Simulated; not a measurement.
Rough cost of magnetic runs on CoPdO2 (R-3m), 2 threads of Arm Neoverse V1, on a shared host.

```yaml
crystal:
  lattice:
    - [1.43169, 0.82659, 5.95777]
    - [-1.43169, 0.82659, 5.95777]
    - [0.00000, -1.65317, 5.95777]
  atoms:
    - { symbol: Co, position: [0.50000, 0.50000, 0.50000] }
    - { symbol: Pd, position: [0.00000, 0.00000, 0.00000] }
    - { symbol: O, position: [0.88752, 0.88752, 0.88752] }
    - { symbol: O, position: [0.11248, 0.11248, 0.11248] }
```

```
                                                         run  functional, mesh  k points solved  bands  iterations  wall time (s)  peak memory (GiB)
            PAW: volume scaled by 0.66, no spin polarisation  r²SCAN, 12×12×12              189     29          10             13               0.51
                                 LAPW: volume scaled by 0.74  r²SCAN, 12×12×12              189     47          22            400                2.6
                                  PAW: volume scaled by 1.25  r²SCAN, 12×12×12              189     30          30            110               0.87
                                 LAPW: volume scaled by 0.86  r²SCAN, 12×12×12              189     43          22            380                2.5
 PAW: volume scaled by 1.1, start moments a quarter as large  r²SCAN, 12×12×12              189     29          26            120               0.79
                                  PAW: volume scaled by 1.04  r²SCAN, 12×12×12              189     30          27            100               0.78
PAW: volume scaled by 0.86, start moments a quarter as large  r²SCAN, 12×12×12              189     29          22             90               0.68
             PAW: volume scaled by 1.1, no spin polarisation  r²SCAN, 12×12×12              189     29           8             17               0.62
                                  PAW: volume scaled by 0.92  r²SCAN, 12×12×12              189     30          24             85               0.73
```
